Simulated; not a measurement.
# Hg3Te2Br2 and a variant

Base: a COD entry, its atoms then relaxed with PBE in this cell.

```yaml
crystal:
  lattice:
    - [-4.77000, 4.77000, 4.77000]
    - [4.77000, -4.77000, 4.77000]
    - [4.77000, 4.77000, -4.77000]
  atoms:
    - { symbol: Hg, position: [0.25000, 0.56308, 0.31308] }
    - { symbol: Hg, position: [0.75000, 0.93692, 0.18692] }
    - { symbol: Hg, position: [0.31308, 0.25000, 0.56308] }
    - { symbol: Hg, position: [0.18692, 0.75000, 0.93692] }
    - { symbol: Hg, position: [0.56308, 0.31308, 0.25000] }
    - { symbol: Hg, position: [0.93692, 0.18692, 0.75000] }
    - { symbol: Te, position: [0.56309, 0.56309, 0.56309] }
    - { symbol: Te, position: [0.50000, 0.00000, 0.93691] }
    - { symbol: Te, position: [0.93691, 0.50000, 0.00000] }
    - { symbol: Te, position: [0.00000, 0.93691, 0.50000] }
    - { symbol: Br, position: [0.03591, 0.03591, 0.03591] }
    - { symbol: Br, position: [0.50000, 0.00000, 0.46409] }
    - { symbol: Br, position: [0.46409, 0.50000, 0.00000] }
    - { symbol: Br, position: [0.00000, 0.46409, 0.50000] }
```

Atom numbers follow the list; atoms alike are taken as one site, whose name carries the number of the first.

Computed with an electronic-structure code: DFT, PBE, plane waves and PAW, scalar-relativistic, 420 eV cutoff, Γ-centred 4×4×4 k-points, Fermi–Dirac smearing 0.02 eV.

Gradients in 10²¹ V/m²:

| site | atoms | V_zz base | η base | V_zz variant | η variant |
| --- | --- | --- | --- | --- | --- |
| Hg1 | 1 | -40.3 | 0.31 | -40.2 | 0.32 |
| Hg2 | 2 | -40.3 | 0.31 | -39.7 | 0.34 |
| Hg3 | 3 | -40.3 | 0.31 | -40.2 | 0.31 |
| Hg4 | 4 | -40.3 | 0.31 | -40.4 | 0.32 |
| Hg5 | 5 | -40.3 | 0.31 | -40.3 | 0.31 |
| Hg6 | 6 | -40.3 | 0.31 | -40.8 | 0.30 |
| Te7 | 7 | -10.74 | 0.00 | -10.93 | 0.01 |
| Te8 | 8 | -10.74 | 0.00 | -10.61 | 0.06 |
| Te9 | 9 | -10.74 | 0.00 | -10.72 | 0.04 |
| Te10 | 10 | -10.74 | 0.00 | -11.09 | 0.07 |
| Br11 | 11 | -9.45 | 0.00 | -9.23 | 0.25 |
| Br12 | 12 | -9.45 | 0.00 | -9.47 | 0.01 |
| Br13 | 13 | -9.45 | 0.00 | -9.41 | 0.01 |
| Br14 | 14 | -9.45 | 0.00 | -9.45 | 0.00 |

Problem. Which change was made?
A. equal xy, yz and zx engineering shear strains of -3 %, ions at fixed fractional positions
B. volume scaled by 1.01, ions at fixed fractional positions
C. volume scaled by 0.98, ions at fixed fractional positions
D. atom 11 (Br) moved by 0.05 Å along (0.030, 0.027, -0.030) Å

Solution. D. It leaves 14 symmetry-distinct sites where the base has 3, which no other option does. The largest change of V_zz is on Hg2, from -40.3 to -39.7. In per cent, |V_zz| changes by -1 to +1 on Hg, -1 to +3 on Te, -2 to 0 on Br (all sites that start above 0.5). Where |V_zz| stays above 0.1, η moves most on Br11, from 0.00 to 0.25.

Spin–orbit coupling is left out, which by the program's warning shifts gradients at and beside heavy atoms such as Hg by some per cent, and by up to a factor of two.

Timing: 5 timed runs behind this (inputs of 14 atoms) took 60 s to 4.8 min of wall time each (median 1.9 min), on one thread of Arm Neoverse V1. Launch command: `dft run input.yaml --threads 1 --pin off --max-ram 3072MiB --backend cpu --events-out ev --progress --plain --runs-dir out`. The hosts were shared, so the times are rough. The program was a development build.
